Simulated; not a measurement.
# ZnS: one run, from forces to fields

The system is ZnS, a structure type of another compound, with these elements put in. Wanted, at the geometry given: gap or metal, charges, bonding, and the stress on the cell.

Method: DFT, r2SCAN, no spin polarisation, plane waves, PAW.

**Measured values to compare with.**

X-ray diffraction on polycrystalline, (111)-oriented films evaporated onto glass gives an average cubic lattice constant of $0.5407$ nm [2]. Zn K-edge EXAFS on a commercial powder gives a first-shell Zn–S distance of $2.34$ Å [6], which matches the bond length implied by that lattice constant.

Two optical gaps come from Tauc plots of thin films: $3.75$ eV at room temperature for a film made by decomposing a spin-coated xanthate at 250 °C, which its source regards as the expected bulk value [3], and $3.54$ eV for the evaporated films [2]. The usual room-temperature gap is about $3.7$ eV, so the second is somewhat low.

At the Zn K edge, a ground natural sphalerite has its first-derivative edge energy at $9662.0$ eV, with the Zn foil set to 9659 eV [4]. An Fe-bearing natural crystal with ZnO and ZnCO$_3$ inclusions shows features at $9662.6$ and $9665.2$ eV, assigned mainly to ZnS by comparison with reference spectra [5]. Their separation, $2.6$ eV, is less sensitive to the energy calibration than the absolute positions, but the upper feature shifts to higher energy at some spots of the crystal.

Photoemission gives a Zn $2p_{3/2}$ binding energy of $1022.2$ eV and a $2p$ spin–orbit splitting of $23.2$ eV [3]. Cd lines are reported alongside them, so both values may belong to a mixed Cd–Zn sulfide film.

The most doubtful value is the formation enthalpy at 298 K, $-190.7 \pm 0.8$ kJ/mol, from dissolution calorimetry on bulk pieces [1]. The reference value listed in the same source is $-207 \pm 4$ kJ/mol, a discrepancy far beyond the quoted uncertainties.

Sources

[1] "Observation of Negative Surface and Interface Energies of Quantum Dots" (2022, arXiv:2210.16616)
[2] "Effect of the Source toSubstrate Distance on Structural, Optoelectronic, and Thermoelectric Properties of Zinc Sulfide Thin Films" (2024, arXiv:2404.02404)
[3] "The deposition of thin films of cadmium zinc sulfide Cd1−xZnxS at 250 °C from spin-coated xanthato complexes: a potential route to window layers for photovoltaic cells" (2017, doi:10.1007/s10853-017-1872-1)
[4] "Zinc K-edge XANES spectroscopy of mineral and organic standards" (2019, doi:10.1107/S160057751900540X)
[5] "Combined micro X-ray absorption and fluorescence spectroscopy to map phases of complex systems: the case of sphalerite" (2019, doi:10.1038/s41598-019-55347-9)
[6] "The Critical Role of Thioacetamide Concentration in the Formation of ZnO/ZnS Heterostructures by Sol-Gel Process" (2018, doi:10.3390/nano8020055)

The values used for the comparison:

“Electronic, vibrational, and thermodynamic properties of ZnS (zincblende and rocksalt structure)”, 2009, arxiv:0911.5022 quotes, for a bulk crystal of ZnS at 19 K: band gap 3.85 eV (direct).

The runs below are set against these values where they give the same quantity.

### 1 The cell

Symmetry: F-43m, No. 216, cubic system. The conventional cell has a = 5.389 Å, b = 5.389 Å, c = 5.389 Å, α = 90.00°, β = 90.00°, γ = 90.00°. Zn (site symmetry -43m) has 4 S at 2.33 Å as nearest neighbours. S (site symmetry -43m) is surrounded by 4 Zn at 2.33 Å.

As a file:

```
Zn S
1.0
     0.00000    2.69444    2.69444
     2.69444    0.00000    2.69444
     2.69444    2.69444    0.00000
Zn S
1 1
Cartesian
  0.0000 0.0000 0.0000
  1.3472 1.3472 1.3472
```

Its first density is an earlier solution for the same cell, read from a checkpoint.

### 2 The calculation

Input file input.yaml:

```yaml
crystal:
  lattice:
    - [0.0, 2.694441, 2.694441]
    - [2.694441, 0.0, 2.694441]
    - [2.694441, 2.694441, 0.0]
  atoms:
    - { symbol: Zn, position: [0.0, 0.0, 0.0] }
    - { symbol: S, position: [0.25, 0.25, 0.25] }
  symmetry: { tolerance: 0.0003 }
kpoints:
  mp_grid: { grid: [8, 8, 8], shift: [0, 0, 0] }
  band_path:
    path:
      - [0.0, 0.0, 0.0]
      - [-0.5, -0.5, 0.0]
      - [-0.375, -0.375, 0.25]
      - [-0.375, 0.0, 0.375]
      - [0.0, 0.0, 0.0]
      - [0.0, 0.0, 0.5]
      - [-0.5, -0.25, 0.25]
      - [-0.5, -0.5, 0.0]
    npoints: 8
magnetization:
  spin_polarized: false
scf:
  occupations: { method: methfessel_paxton, width: 0.0292 }
  lower_state_search: "off"
  max_iter: 200
hamiltonian:
  pseudopotentials: { kind: paw }
  xc: r2scan
basis:
  ecutwfc: 500
  fft_grid_basis: typed
output:
  forces: true
  stress: true
  eigenvalues: true
  bader: true
  populations: true
  elf: true
  write_potential: true
  volumetric_format: npy
  dos:
    e_range: [-12, 8]
    de: 0.05
    projected: { site_lists: { S: [S], Zn: [Zn] } }
checkpoint:
  read: saved_state
```

What it wrote:

```text
Warning: RAYON_NUM_THREADS=1 ignored (pool sized by the plan → 1); use --threads N
Engine: dft, x86_64-unknown-linux-gnu
Pseudopotentials: kind: paw
Pseudopotential: Zn, paw, valence charge 12, recommended cutoff 500 eV (meta_gga), Zn.paw
Pseudopotential: S, paw, valence charge 6, recommended cutoff 500 eV (meta_gga), S.paw
Functional definition: r2SCAN
  parameter k0 = 0.174
  parameter k1 = 0.065
  parameter a1 = 4.9479
  exchange = r2scan_x(k0 = k0, k1 = k1, a1 = a1)
  correlation = r2scan_c
Crystal: 2 atoms, lattice volume = 39.123 Å³
Basis set: ecut = 500 eV, 965 PW (Γ), exchange–correlation on 120×120×120 points (64 copies of the dense FFT grid, shifted against one another)
Bands: 13, of which v1, the nominal top of the filled ones, is band 9 counted from 1 (8 counted from 0)
Symmetry: 24 space group operations
Space group: F-43m (ITA 216), of the structure as read, at distance tolerance 1.0e-3 Å
k-points: 29 of 512 (time reversal used)
Non-local potential: Zn, projectors of the file, l = 0: 2, l = 1: 2, l = 2: 3, l = 3: 1
Non-local potential: S, projectors of the file, l = 0: 2, l = 1: 2, l = 2: 2
PAW form: soft (Blöchl's): semilocal exchange-correlation on the pseudo side does not see the compensation charge
PAW frozen core: Zn, regenerated for the run's functional (the file was generated under x = pbe(κ = 0.804, μ = 0.2195149727645171), c = pbe(β = 0.06672455060314922))
PAW frozen core: S, regenerated for the run's functional (the file was generated under x = pbe(κ = 0.804, μ = 0.2195149727645171), c = pbe(β = 0.06672455060314922))
PAW one-centre angular grid: Zn, 590 points (default); XC on 261 of its mesh's 2673 points in the sphere
PAW one-centre angular grid: S, 302 points (default); XC on 160 Gauss nodes
Initial density: read from a saved state, or passed on in memory by an earlier SCF of this step, an earlier step, the calling program or the single point that the run made first
Initial wavefunctions: pseudopotential atomic-orbital guess
Functional: x = r2scan, c = r2scan; τ floored in thin density (d = 2e-4 eV/Å³)
iter 1 solved again at ethr=2.40e-7 eV; its pass at ethr=3.10e-3 eV (dr2=4.31e-5 eV) is discarded
SCF iter   1: F=—  HF=-4233.450243 eV  |F-HF|=—  |Δ(HF+E_count)|=         —  Δρ=9.56e-4  dr2=5.30e-5  dr2_τ=6.52e-4  ethr=2.40e-7  ⟨swp⟩=3.0  Hψ=3348  notcnv=0
preconditioner: auto → none  [insulator: Δε(μ)=2.704 eV  Ē_g=12.899 eV  σ=0.029 eV  W_gap=1.00  n_scr=14 (ndim 8)  ℏωp=25.2 eV  f_vac=0.027  D(μ)=0.00/eV (n_scr^D=0)  ε∞_Penn≈4.8]
SCF iter   2: F=—  HF=-4233.450265 eV  |F-HF|=—  |Δ(HF+E_count)|=   2.29e-5  S|Δr|=    0.00e0  Δρ=4.82e-4  dr2=1.07e-5  dr2_τ=6.80e-6  ethr=2.40e-7  ⟨swp⟩=2.0  Hψ=754  notcnv=0
SCF iter   3: F=—  HF=-4233.450257 eV  |F-HF|=—  |Δ(HF+E_count)|=   8.46e-6  S|Δr|=    0.00e0  Δρ=1.05e-4  dr2=1.96e-6  dr2_τ=4.92e-7  ethr=5.94e-8  ⟨swp⟩=2.0  Hψ=648  notcnv=0
SCF iter   4: F=—  HF=-4233.450258 eV  |F-HF|=—  |Δ(HF+E_count)|=   1.25e-6  S|Δr|=    0.00e0  Δρ=2.31e-5  dr2=1.15e-7  dr2_τ=2.98e-9  ethr=1.09e-8  ⟨swp⟩=2.0  Hψ=638  notcnv=0
SCF iter   5: F=-4233.450258 eV  HF=-4233.450258 eV  |F-HF|=5.17e-8  |Δ(HF+E_count)|=   3.04e-8  S|Δr|=    0.00e0  Δρ=7.69e-6  dr2=1.06e-8  dr2_τ=1.01e-9  ethr=5.56e-10  ⟨swp⟩=9.2  Hψ=2886  notcnv=0
SCF 1 converged in 5 iterations: F = -4233.450258 eV  dr2 = 1.06e-8
NSCF: frozen V_eff on 57 k-points
SCF converged after 5 iterations
Stability not checked: this state was not tested for a lower state beside it, because cold or Methfessel-Paxton smearing, or corrected tetrahedra, fill the levels in a way that the test cannot read (fill_not_monotonic; see scf.lower_state_search)
Free energy (F): -4233.450258 eV
Harris-Foulkes:  -4233.450258 eV  (|F-HF|=5.17e-8)
Internal energy: -4233.450258 eV  (E = F + TS)
E sigma→0 (E₀):  -4233.450258 eV
Fermi energy:    6.971210 eV
Step filling:    the computed levels leave a gap of 2.7036 eV = 92.6 smearing widths at the electron count; against every level under it full and every level over it empty, smearing changes F+E_penalty+E_count by +0.00e0 meV and its σ→0 estimate by +0.00e0 meV
--- Per-component energies (eV) ---
  E_band       = -1.088417
  E_kinetic    = 237.562894
  E_local      = -2041.086005  (includes V_loc(G=0)·N_el)
  E_nonlocal   = 646.587352
  E_hartree    = 856.365046
  E_xc         = -215.803504
  E_vxc        = -148.250724  (∫ρ·V_xc dr)
  E_paw        = -2459.888049  (= ΣΔE_a)
  E_vpaw       = -415.966450  (= ΣTr[D̂ρ^β])
  E_aug_tail   = -0.000075  (compensation charges beyond the density's cutoff)
  E_vtau       = 7.336161  (kinetic-family band-sum trace: ∫τ·v_τ [+ j·A + Jᵃ·Aᵃ] dr)
  E_ewald      = -1256.895531
  E_core_change = -0.292385  (= ΣΔE_core)
  E_smearing   = -0.000000  (= −TS)
  E_closure    = 0.000000  (closes the sum)
  Σ components = -4233.450258   (vs F -4233.450258, Δ=0.00e0)
--- Forces (eV/Å), atoms counted from 1 ---
  atom   1  Zn     0.00000000    -0.00000000    -0.00000000
  atom   2  S     -0.00000000     0.00000000     0.00000000
  max |Σ_I F_I| component: 3.70e-17 eV/Å
--- Stress (GPa, compression-positive) ---
        0.010172       0.000000      -0.000000
       -0.000000       0.010172       0.000000
       -0.000000       0.000000       0.010172
  P = ⅓ Tr σ = 0.0102 GPa (0.102 kbar)
--- Band table (eV; the first three rows and the last of 29) ---
  k-point 0: bands = ["-8.1186", "-0.9118", "-0.9118", "-0.9118", "-0.3627", "-0.3627", "5.6192", "5.6192", "5.6192", "8.3228", "12.4839", "12.4839", "12.4839"]
  k-point 1: bands = ["-7.9972", "-0.9089", "-0.8894", "-0.8894", "-0.3643", "-0.3643", "4.5270", "5.4668", "5.4668", "9.1124", "12.3912", "12.7476", "12.7476"]
  k-point 2: bands = ["-7.6801", "-0.8557", "-0.8397", "-0.8397", "-0.3608", "-0.3608", "2.7490", "5.1332", "5.1332", "9.6442", "13.0808", "13.1181", "13.1181"]
  k-point 28: bands = ["-6.8237", "-0.7659", "-0.6033", "-0.4277", "-0.4056", "0.0473", "0.9398", "2.7679", "2.7981", "11.6523", "12.2373", "14.0848", "14.2719"]
--- Löwdin populations: 2 sites ---
  site symbol       q [e]
     0     Zn     10.6923
     1      S      7.1177
  spilling = 0.010555 (of n_electrons = 18.000000)
--- Bader charges: 2 sites ---
  site symbol  charge [e]  shift [e]
     0     Zn      0.9643     0.0044
     1      S     -0.9643     0.0044
  estimated error of the sums over rays = 2.6e-4 e
```

Wall time 20 s (1 thread of an x86-64 CPU, shared host); peak memory 0.5 GiB.

### 3 How far from equilibrium

All forces vanish by the symmetry of the sites.

Principal stresses (compression positive): 0.01, 0.01, 0.01 GPa; their mean, the pressure, is 0.01 GPa.

### 4 Band structure

Levels near the valence-band top on the mesh at the path's corners (eV):

```csv
point,band 7,band 8,band 9,band 10,band 11,band 12
Γ,0.00,0.00,0.00,2.70,6.87,6.87
X,-4.65,-2.31,-2.31,3.71,4.47,11.80
U,-4.72,-3.23,-1.88,4.49,6.44,9.95
K,-4.72,-3.23,-1.88,4.49,6.44,9.95
Γ,0.00,0.00,0.00,2.70,6.87,6.87
L,-5.45,-0.90,-0.90,3.82,7.36,7.36
W,-4.68,-2.85,-2.82,6.03,6.62,8.47
X,-4.65,-2.31,-2.31,3.71,4.47,11.80
```

The same bands between the corners:

```
distance (1/Å)  band 9  band 10
          0.00    0.00     2.70
          0.29   -0.42     3.85
          0.58   -1.28     4.90
          0.87   -2.02     4.03
          1.17   -2.31     3.71
          1.27   -2.29     3.82
          1.37   -2.20     4.04
          1.48   -2.06     4.26
          1.58   -1.88     4.49
          1.76   -1.99     5.05
          1.94   -2.19     5.90
          2.11   -1.99     5.05
          2.29   -1.88     4.49
          2.60   -1.18     5.26
          2.91   -0.51     5.07
          3.22   -0.11     3.82
          3.53    0.00     2.70
          3.78   -0.15     3.49
          4.03   -0.49     4.03
          4.29   -0.78     3.91
          4.54   -0.90     3.82
          4.74   -1.06     4.40
          4.95   -1.52     5.39
          5.16   -2.19     5.90
          5.36   -2.82     6.03
          5.51   -2.75     5.48
          5.65   -2.58     4.60
          5.80   -2.39     3.95
          5.95   -2.31     3.71
```

### 5 Total and projected density of states

States per cell by energy window, from dos.tsv and pdos.tsv (tetrahedra; eV from the Fermi level):

```
from    to  total   S p  Zn s  Zn d
-5.5  -5.0   0.28  0.15  0.04  0.06
-5.0  -4.5   0.18  0.10  0.02  0.03
-4.5  -4.0   0.60  0.48  0.02  0.07
-4.0  -3.5   0.78  0.65  0.02  0.07
-3.5  -3.0   0.93  0.80  0.01  0.08
-3.0  -2.5   0.93  0.80  0.01  0.08
-2.5  -2.0   0.75  0.65  0.00  0.07
-2.0  -1.5   0.29  0.25  0.00  0.03
-1.5  -1.0   0.02  0.01  0.00  0.00
-1.0  -0.5   0.00  0.00  0.00  0.00
-0.5   0.0   0.00  0.00  0.00  0.00
 0.0   0.5   0.00  0.00  0.00  0.00
 0.5   1.0   0.00  0.00  0.00  0.00
 1.0   1.5   0.00  0.00  0.00  0.00
 1.5   2.0   0.01  0.00  0.00  0.00
 2.0   2.5   0.03  0.00  0.02  0.00
 2.5   3.0   0.22  0.03  0.08  0.00
 3.0   3.5   0.66  0.09  0.22  0.00
```

On the mesh the valence top lies at -1.35 eV and the conduction bottom at 1.35 eV on this scale.

### 6 Charges

Gathered by element (positive charge: electrons given up): Löwdin charges also hold the electrons that the projection spills.

```
element  atoms  Bader charge (e)  Bader volume (Å³)  Löwdin charge (e)
     Zn      1             +0.96               13.1              +1.31
      S      1             -0.96               26.0              -1.12
```

Löwdin charges rest on a small set of atomic orbitals that misses 1.1 % of the electrons, so they need not add up to the cell's charge and can differ from Bader's even in sign.

### 7 Maps of the fields

Maps in the plane spanned by b and c at height 0.250 along a (axes of the input's cell), one cell: b runs left to right (12 points from zero), c bottom to top (12 points), 60° apart. Inside the augmentation spheres the fields are the smooth ones.

Valence density. Values in e/Å³, 12 rows by 12 columns:
```
0.56 0.31 0.24 0.27 0.33 0.35 0.33 0.27 0.24 0.31 0.56 0.75
0.56 0.34 0.19 0.14 0.14 0.14 0.14 0.14 0.14 0.19 0.34 0.56
0.38 0.31 0.19 0.11 0.08 0.06 0.06 0.06 0.08 0.11 0.19 0.31
0.32 0.32 0.24 0.14 0.08 0.04 0.03 0.03 0.04 0.08 0.14 0.24
0.43 0.51 0.43 0.27 0.14 0.06 0.03 0.03 0.03 0.06 0.14 0.27
0.63 0.89 0.89 0.63 0.33 0.14 0.06 0.03 0.03 0.06 0.14 0.33
0.76 1.12 1.19 1.12 0.76 0.35 0.14 0.06 0.04 0.06 0.14 0.35
0.76 1.07 0.68 0.68 1.07 0.76 0.33 0.14 0.08 0.08 0.14 0.33
0.63 1.11 0.68 0.00 0.68 1.12 0.63 0.27 0.14 0.11 0.14 0.27
0.43 0.89 1.19 0.68 0.68 1.19 0.89 0.43 0.24 0.19 0.19 0.24
0.32 0.51 0.89 1.11 1.07 1.12 0.89 0.51 0.32 0.31 0.34 0.31
0.38 0.32 0.43 0.63 0.76 0.76 0.63 0.43 0.32 0.38 0.56 0.56
```

ELF. Ten even steps from '0' (0.01) to '9' (0.88):
```
113788873111
111245542111
111111111111
333210000123
888741000147
999985100158
998998510158
972279841148
992029972127
898228983113
389979983111
138999983111
```

Atoms within 0.2 Å of the plane, in fractions of b and c: S at (0.25, 0.25).

At the density minimum on some short contacts:

| contact | length (Å) | minimum at (fraction) | density (e/Å³) | ELF |
| --- | --- | --- | --- | --- |
| Zn1–S2 | 2.333 | 0.45 | 0.477 | 0.33 |

```
fraction  Zn1–S2
     0.2    5.33
     0.3    1.12
     0.4    0.52
     0.5   0.522
     0.6   0.789
     0.7    1.16
     0.8    1.12
```

(Smooth valence density in e/Å³ at fractions of each contact.)

### 8 Results

| quantity | value |
| --- | --- |
| largest force | 0.000 eV/Å |
| pressure | 0.0 GPa |
| formation energy (elements from separate runs) | -0.98 eV/atom |
| gap (mesh and path) | 2.70 eV, direct |
| Bader charges | Zn +0.96, S -0.96 e |

**Reading.** It is gapped: 2.70 eV, direct at the points sampled. Gaps from semilocal functionals tend to lie below the measured ones. The cell is close to its equilibrium volume (0.0 GPa). By Bader's partition Zn gives up most (+0.96 e) and S takes most (-0.96 e). Set against separate runs on the elements (Zn hcp, alpha-S8 (Fddd)), it forms at -0.98 eV per atom, which says nothing yet of rival compounds.

Measured gap of ZnS: 3.85 eV (direct; 19 K; quoted in “Electronic, vibrational, and thermodynamic properties of ZnS (zincblende and rocksalt structure)”, 2009, arxiv:0911.5022). This calculation gives 2.70 eV (-29.8 %). The calculation is for zero temperature, without spin-orbit coupling, at a pressure of 0.0 GPa, and reads a Kohn-Sham gap on the points sampled.
